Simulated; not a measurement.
# Bands of InPt$_{3}$

```
In Pt
1.0
     3.98800    0.00000    0.00000
     0.00000    3.98800    0.00000
     0.00000    0.00000    3.98800
In Pt
1 3
Cartesian
  0.0000 0.0000 0.0000
  1.9940 1.9940 0.0000
  0.0000 1.9940 1.9940
  1.9940 0.0000 1.9940
```

Atom numbers follow the list: In1, Pt2, Pt3, Pt4.

The cell comes from COD entry 9009698, which wasn't checked; take it as a given geometry.

Spin polarisation is left out, and whether a magnetic state lies lower isn't shown here.

No spin–orbit coupling, which matters for the heavy atoms here.

Theory: DFT, PBE, all-electron LAPW, scalar-relativistic.

Settings: a Γ-centred 10×10×10 k mesh, Fermi–Dirac smearing of 0.05 eV, basis error target 0.5 meV/atom, no spin polarisation.

Points in fractions of the reciprocal vectors of this cell: Γ (0, 0, 0), X (0, 0.5, 0), M (0.5, 0.5, 0), R (0.5, 0.5, 0.5). The path joins them by straight lines in the order Γ–X–M–Γ–R–X–R–M; legs that retrace an earlier one aren't tabulated. Energies are in eV from the Fermi level.

Q: Is there a gap?

A: none: with an odd electron count and no spin polarisation the bands can't all be full, a metal in this set-up (spin order or a larger cell could open a gap).

Q: List the levels between -20 and 10 eV at the symmetry points.

A: 
Γ: -14.41 (×2), -14.35 (×3), -10.59, -6.70, -5.20 (×3), -5.02 (×2), -2.04 (×3), -0.84 (×2), 0.02, 0.32 (×3), 0.52 (×3), 5.76, 7.11 (×2), 9.25 (×3)
X: -14.34, -14.33, -14.28 (×2), -14.26, -8.00, -7.64, -5.39, -4.98, -4.64 (×2), -3.52, -3.21 (×2), -3.00, -2.53, -2.25, -2.04 (×2), -1.91, -0.75, 0.52, 4.11, 5.84 (×2), 6.34 (×2), 6.63, 8.64
M: -14.38, -14.29, -14.28 (×2), -14.17, -6.81, -6.08 (×2), -4.91, -4.30, -4.26, -4.20 (×2), -3.10 (×2), -2.41, -2.37 (×2), -1.79, -1.62, -1.56, -0.53, 1.52 (×2), 7.24, 9.08 (×2), 9.15, 9.72 (×2)
R: -14.41 (×3), -14.20 (×2), -7.89, -5.83 (×3), -3.60 (×3), -2.09 (×3), -2.01 (×3), -1.53 (×2), -0.31, 0.08 (×3), 3.24, 4.32 (×3)

Cost: the run behind this (4 atoms in its input) took 70 s of wall time on one thread (processor not recorded). The command was `dft run input.yaml --threads 1 --pin off --max-ram 3072MiB --backend cpu --events-out ev --progress --plain --runs-dir out`. The program was a development build.
